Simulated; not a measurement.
**TiFe: competing magnetic orders**

Which arrangement of moments is lowest in this cell of TiFe? Methods of the runs shown: PAW and LAPW. Its runs: parallel moments (PAW and LAPW); no spin polarisation (PAW); moments start +- (PAW and LAPW).

Method: DFT PBE, with the methods named in each step.

### Step 1. Starting point

Symmetry: Pm-3m, No. 221, cubic system. Conventional cell: a = 2.976 Å, b = 2.976 Å, c = 2.976 Å, α = 90.00°, β = 90.00°, γ = 90.00°. Around Ti (site symmetry m-3m) lie 8 Fe at 2.58 Å. Fe (site symmetry m-3m) has 8 Ti at 2.58 Å as nearest neighbours.

Coordinates:

```
CELL_PARAMETERS angstrom
0.00000 2.97600 2.97600
2.97600 0.00000 0.00000
0.00000 2.97600 -2.97600
ATOMIC_POSITIONS crystal
Ti 0.50000 0.50000 0.00000
Ti 0.00000 0.50000 0.50000
Fe 0.00000 0.00000 0.00000
Fe 0.50000 0.00000 0.50000
```

In patterns such as +-, the signs follow the magnetic atoms in the order of the input.

Atoms are numbered in the order of the input: Ti1, Ti2, Fe3, Fe4.

### Step 2. Parallel moments, PAW

The input, input.yaml:

```yaml
crystal:
  lattice:
    - [0.0, 2.976, 2.976]
    - [2.976, 0.0, 0.0]
    - [0.0, 2.976, -2.976]
  atoms:
    - { symbol: Ti, position: [0.5, 0.5, 0.0] }
    - { symbol: Ti, position: [0.0, 0.5, 0.5] }
    - { symbol: Fe, position: [0.0, 0.0, 0.0], spin: 3.0 }
    - { symbol: Fe, position: [0.5, 0.0, 0.5], spin: 3.0 }
magnetization:
  spin_polarized: true
kpoints:
  mp_grid: { grid: [8, 12, 8] }
scf:
  occupations: { method: fermi_dirac, width: 0.05 }
  lower_state_search: "off"
hamiltonian:
  xc: pbe
  pseudopotentials: { kind: paw }
output:
  forces: true
  stress: true
  eigenvalues: true
  populations: true
```

Started as:

```console
dft run input.yaml --threads 2 --pin off --max-ram 6144MiB --backend cpu --events-out ev --progress --plain --runs-dir out
```

The log of the run (excerpt; [...] marks lines left out):

```text
[...]
Pseudopotentials: kind: paw
Pseudopotential: Ti, paw, valence charge 12, recommended cutoff 420 eV (normal)
Pseudopotential: Fe, paw, valence charge 16, recommended cutoff 420 eV (normal)
Functional definition: PBE
[...]
Crystal: 4 atoms, lattice volume = 52.714 Å³
Basis set: ecut = 420 eV, 1021 PW (Γ), exchange–correlation on 60×40×60 points (8 copies of the dense FFT grid, shifted against one another)
Bands: 38, of which v1, the nominal top of the filled ones, is band 28 counted from 1 (27 counted from 0)
Symmetry: 32 space group operations
Space group: Pm-3m (ITA 221), of the structure as read, at distance tolerance 3.7e-5 Å
Magnetic group: BNS 221.92 (UNI 1594), of the structure as read, at distance tolerance 3.7e-5 Å
k-points: 105 of 768
[...]
Starting moments: Σ|m| = 6 μB on 2 of 4 sites
[...]
SCF iter   1: F=—  HF=-13962.035726 eV  |F-HF|=—  |Δ(HF+E_count)|=         —  Δρ=1.21e-1 (↑8.77e-2 ↓1.21e-1)  dr2=9.05e0  dr2_m=4.02e0  M=1.950 μB ∫|m|=4.264 μB  β_m=0.30  ethr=3.10e-3  ⟨swp⟩=4.2  Hψ=24557  notcnv=0
[...]
spin=Collinear: Kerker preconditioning applied to the charge; magnetization (m = ρ↑ − ρ↓) channel mixes plain (no charge-response kernel on spin).
[...]
spin-set hold released at iteration 4 (the charge has settled, or the pull on large starting moments outlasts its swing): the magnetisation degrees of freedom join the quasi-Newton model from the next iteration; the mixer history was flushed
[...]
SCF iter  18: F=-13962.004000 eV  HF=-13962.004000 eV  |F-HF|=9.59e-10  |Δ(HF+E_count)|=  6.28e-10  Δρ=7.80e-7 (↑7.10e-7 ↓7.80e-7)  dr2=9.83e-10  dr2_m=1.42e-11  M=0.000 μB ∫|m|=0.000 μB  ethr=2.60e-12  ⟨swp⟩=1.0  Hψ=19184  notcnv=0
WARN: the starting moments were not kept: the SCF closed with an absolute magnetisation of 1.2e-5 μB, where they sum to 6 μB in size (2 sites). That is at most 0.1 of that sum. Measured as dr2_m measures the in/out step, that magnetisation stands 5.3e-11 eV from none, at or under the [...]
SCF converged after 18 iterations
Magnetization: 0.0000 μB (28.0000 up, 28.0000 down)
Absolute magnetization: 0.0000 μB (∫|ρ↑−ρ↓|, with the PAW one-centre terms)
Spin contamination: 0.0000 ħ² per cell (⟨S²⟩ above its minimum at these occupations)
Per-site moments (μB) at R_I (Å): [(-1.2987077943567432e-6, 1.0631327856857768), (-1.2987077943655863e-6, 1.0631327856857768), (3.1075187291395707e-6, 1.0631327856857768), (3.1075187291742736e-6, 1.0631327856857768)]
Free energy (F): -13962.004000 eV
[...]
E sigma→0 (E₀):  -13961.999087 eV
Entropy (-TS):   -0.009826 eV (-2.457 meV/atom)
Fermi energy:    17.009817 eV
[...]
--- Forces (eV/Å), atoms counted from 1 ---
  atom   1  Ti     0.00000000     0.00000000     0.00000000
  atom   2  Ti     0.00000000    -0.00000000     0.00000000
  atom   3  Fe     0.00000000     0.00000000     0.00000000
  atom   4  Fe     0.00000000    -0.00000000     0.00000000
[...]
--- Stress (GPa, compression-positive) ---
       -4.072830      -0.000000       0.000000
       -0.000000      -4.101095       0.000000
       -0.000000      -0.000000      -4.101095
  P = ⅓ Tr σ = -4.0917 GPa (-40.917 kbar)
--- Band table (eV; the first three rows and the last of 210) ---
[...]
--- Löwdin populations: 4 sites ---
  site symbol       q [e]    m [muB]
     0     Ti     11.7236    -0.0000
     1     Ti     11.7236    -0.0000
     2     Fe     15.9504     0.0000
     3     Fe     15.9504     0.0000
  spilling = 0.011644 (of n_electrons = 56.000000)
```

Wall time 25 s (2 threads of Arm Neoverse V1, shared host); peak memory 0.56 GiB.

In short: total moment 0.00 μB; site moments Ti1 0.00, Ti2 0.00, Fe3 0.00, Fe4 0.00 μB; pressure -4.09 GPa; no gap.

### Step 3. Parallel moments, LAPW

input.yaml, as its differences from that of step 2:

```diff
@@ -19,3 +19,3 @@
   xc: pbe
-  pseudopotentials: { kind: paw }
+  pseudopotentials: { kind: all_electron, lapw: { basis_error: 0.0005 } }
 output:
```

Started as:

```console
dft run input.yaml --threads 2 --pin off --max-ram 6144MiB --backend cpu --events-out ev --progress --plain --runs-dir out
```

The log of the run (excerpt; [...] marks lines left out):

```text
Ti: projections on atomic orbitals take those of the free atom 1s2 2s2 2p6 3s2 3p6 3d2 4s2, of charge +0.00 (hamiltonian.pseudopotentials.projection_atoms)
Fe: projections on atomic orbitals take those of the free atom 1s2 2s2 2p6 3s2 3p6 3d6 4s2, of charge +0.00 (hamiltonian.pseudopotentials.projection_atoms)
LAPW: plane waves up to 8.904 Å⁻¹, error target 5.0e-4 eV per atom; small_component_spin mean_spin; Ti in spheres of 1.286 Å, 12 of its electrons in bands, Dirac shells []; Fe in spheres of 1.292 Å, 16 of its electrons in bands, Dirac shells []
[...]
Pseudopotentials: kind: all_electron
Pseudopotential: Ti, LAPW, valence charge 12, Koelling and Harmon's equation, gaussian nucleus
Pseudopotential: Fe, LAPW, valence charge 16, Koelling and Harmon's equation, gaussian nucleus
[... 1 set-up line as earlier in the session ...]
[...]
Crystal: 4 atoms, lattice volume = 52.714 Å³
Basis set: ecut = 302.0555985293592 eV, 621 PW (Γ), exchange–correlation at level 2
[...]
WARN: the starting moments were not kept: the SCF closed with an absolute magnetisation of 7.4e-6 μB, where they sum to 6 μB in size (2 sites). That is at most 0.1 of that sum. Measured as dr2_m measures the in/out step, that magnetisation stands 6.1e-13 eV from none, at or under the [...]
Per-site moments (μB) at R_I (Å): [(-6.737865287931299e-7, 1.2856163302354604), (-6.737865287931299e-7, 1.2856163302354604), (8.413942076401781e-8, 1.2916752330223913), (8.413942076401781e-8, 1.2916752330223913)]
Free energy (F): -115736.565599 eV
[...]
E sigma→0 (E₀):  -115736.560699 eV
Entropy (-TS):   -0.009800 eV (-2.450 meV/atom)
Fermi energy:    17.336190 eV
[...]
--- Forces (eV/Å), atoms counted from 1 ---
  atom   1  Ti    -0.00000000     0.00000000     0.00000000
  atom   2  Ti    -0.00000000     0.00000000     0.00000000
  atom   3  Fe     0.00000000     0.00000000     0.00000000
  atom   4  Fe     0.00000000    -0.00000000    -0.00000000
[...]
--- Stress (GPa, compression-positive) ---
       -4.138047      -0.000000       0.000000
       -0.000000      -4.165196      -0.000000
        0.000000      -0.000000      -4.165196
  P = ⅓ Tr σ = -4.1561 GPa (-41.561 kbar)
--- Band table (eV; the first three rows and the last of 210) ---
[...]
--- Löwdin populations: 4 sites ---
  site symbol       q [e]    m [muB]
     0     Ti     21.8318    -0.0000
     1     Ti     21.8318    -0.0000
     2     Fe     25.8592    -0.0000
     3     Fe     25.8592    -0.0000
  spilling = 0.006437 (of n_electrons = 96.000000)
```

It took 3.2 min on 2 threads of Arm Neoverse V1, shared host; peak memory 1.3 GiB.

Read from it: total moment 0.00 μB; site moments Ti1 0.00, Ti2 0.00, Fe3 0.00, Fe4 0.00 μB; pressure -4.16 GPa; no gap.

### Step 4. No spin polarisation, PAW

The input, input.yaml:

```yaml
crystal:
  lattice:
    - [0.0, 2.976, 2.976]
    - [2.976, 0.0, 0.0]
    - [0.0, 2.976, -2.976]
  atoms:
    - { symbol: Ti, position: [0.5, 0.5, 0.0] }
    - { symbol: Ti, position: [0.0, 0.5, 0.5] }
    - { symbol: Fe, position: [0.0, 0.0, 0.0] }
    - { symbol: Fe, position: [0.5, 0.0, 0.5] }
kpoints:
  mp_grid: { grid: [8, 12, 8] }
scf:
  occupations: { method: fermi_dirac, width: 0.05 }
  lower_state_search: "off"
hamiltonian:
  xc: pbe
  pseudopotentials: { kind: paw }
output:
  forces: true
  stress: true
  eigenvalues: true
  write_density: true
  write_potential: true
  elf: true
  volumetric_format: npy
```

Started as:

```console
dft run input.yaml --threads 2 --pin off --max-ram 6144MiB --backend cpu --events-out ev --progress --plain --runs-dir out
```

The log of the run (excerpt; [...] marks lines left out):

```text
[...]
[... 4 set-up lines as earlier in the session ...]
[...]
Crystal: 4 atoms, lattice volume = 52.714 Å³
Basis set: ecut = 420 eV, 1021 PW (Γ), exchange–correlation on 60×40×60 points (8 copies of the dense FFT grid, shifted against one another)
Bands: 34, of which v1, the nominal top of the filled ones, is band 28 counted from 1 (27 counted from 0)
[... 2 set-up lines as earlier in the session ...]
k-points: 105 of 768
[...]
SCF iter   1: F=—  HF=-13962.002996 eV  |F-HF|=—  |Δ(HF+E_count)|=         —  Δρ=1.13e-3  dr2=1.78e-4  ethr=1.77e-3  ⟨swp⟩=3.4  Hψ=10909  notcnv=0
[...]
SCF iter   6: F=-13962.004000 eV  HF=-13962.004000 eV  |F-HF|=1.93e-8  |Δ(HF+E_count)|=   4.25e-9  Δρ=8.06e-6  dr2=2.67e-8  ethr=1.79e-10  ⟨swp⟩=6.0  Hψ=21267  notcnv=0
[...]
SCF converged after 6 iterations
Free energy (F): -13962.004000 eV
[...]
E sigma→0 (E₀):  -13961.999087 eV
Entropy (-TS):   -0.009827 eV (-2.457 meV/atom)
Fermi energy:    17.009776 eV
[...]
--- Forces (eV/Å), atoms counted from 1 ---
  atom   1  Ti     0.00000000     0.00000000    -0.00000000
  atom   2  Ti     0.00000000     0.00000000    -0.00000000
  atom   3  Fe     0.00000000    -0.00000000    -0.00000000
  atom   4  Fe     0.00000000     0.00000000     0.00000000
[...]
--- Stress (GPa, compression-positive) ---
       -4.072807      -0.000000      -0.000000
       -0.000000      -4.101035      -0.000000
       -0.000000       0.000000      -4.101035
  P = ⅓ Tr σ = -4.0916 GPa (-40.916 kbar)
--- Band table (eV; the first three rows and the last of 105) ---
[...]
```

It took 6.8 s on 2 threads of Arm Neoverse V1, shared host; peak memory 0.44 GiB.

Read from it: pressure -4.09 GPa; no gap.

Density in a lattice plane of the grid's cell (edges 2.98 and 4.21 Å, at 0.000 of the third edge), which holds Ti and Fe.

Ten even steps from '0' (0.19 e/Å³) to '9' (35.59 e/Å³):
```
7531000000000135
3210000000000012
1000000000000000
0000000000000000
0000000000000000
0000000000000000
0000000000000000
0000001111100000
0000001222100000
0000012222210000
0000001222100000
0000001111100000
0000000000000000
0000000000000000
0000000000000000
0000000000000000
1000000000000000
3210000000000012
7531000000000135
9731000000000137
```
Columns run along the first of these edges and rows up along the second, over one cell in 16 and 20 even steps from the bottom left corner. Atoms in the plane (fractional): Ti at (0.50, 0.50), Fe at (0.00, 0.00).

ELF in the same plane.

Values, 12 rows by 8 columns:
```
0.72 0.56 0.21 0.28 0.50 0.28 0.21 0.56
0.35 0.31 0.24 0.33 0.38 0.33 0.24 0.31
0.23 0.26 0.23 0.17 0.16 0.17 0.23 0.26
0.39 0.27 0.16 0.40 0.51 0.40 0.16 0.27
0.33 0.14 0.34 0.61 0.43 0.61 0.34 0.14
0.24 0.09 0.43 0.40 0.00 0.40 0.43 0.09
0.33 0.14 0.34 0.61 0.43 0.61 0.34 0.14
0.39 0.27 0.16 0.40 0.51 0.40 0.16 0.27
0.23 0.26 0.23 0.17 0.16 0.17 0.23 0.26
0.35 0.31 0.24 0.33 0.38 0.33 0.24 0.31
0.72 0.56 0.21 0.28 0.50 0.28 0.21 0.56
0.90 0.67 0.19 0.21 0.50 0.21 0.19 0.67
```
Columns run along the first of these edges and rows up along the second, over one cell in 8 and 12 even steps from the bottom left corner. Atoms in the plane (fractional): Ti at (0.50, 0.50), Fe at (0.00, 0.00).

Both are smooth fields of the valence electrons: close to the nuclei they are not physical.

The highest ELF values outside the cores: 0.53 on the Fe–Fe line, 1.5 Å from Fe.

(Part 1 of 2 ends here.)
